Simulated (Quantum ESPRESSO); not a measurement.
Ag3Pd4, 7 atoms in the cell. The cell holds a slab with vacuum, 7 atoms: a = 2.824 Å, b = 2.824 Å, c = 28.903 Å, α = 90.00°, β = 90.00°, γ = 120.00°. 

- Program: Quantum ESPRESSO 7.5
- Task: band structure
- Functional: RPBE
- Dispersion: D3
- Potentials or basis: GBRV 1.5 PBE
- Cutoff: 680 eV
- Density cutoff: 3401 eV
- k mesh: 11 × 11 × 1
- Occupations: methfessel-paxton, width 0.136 eV
- Spin: no spin polarisation
- Boundary across the vacuum: none
- Real-space augmentation (tqr): yes
- Mixing mode: local-TF
- Mixing beta: 0.3
- Most SCF iterations: 150
- SCF threshold: 7e-09 Ry

Potentials or basis: GBRV 1.5 PBE.

Run with:

```sh
$ OMP_NUM_THREADS=1 mpirun -n 2 pw.x -nk 2 -in pw.in > pw.out
$ OMP_NUM_THREADS=1 mpirun -n 2 pw.x -nk 2 -in bands.in > bands.out
```

Hardware: 2 MPI ranks on Arm Neoverse V1, with other jobs on the host.

**Question.** Estimate the wall time of this run.

**Answer.** Wall time 5.9 min on 2 MPI ranks on Arm Neoverse V1 (shared host), peak memory 0.88 GiB a rank. Counts: scf iterations 17, k pools 2, bands 77, k points 16, g dense 90125.
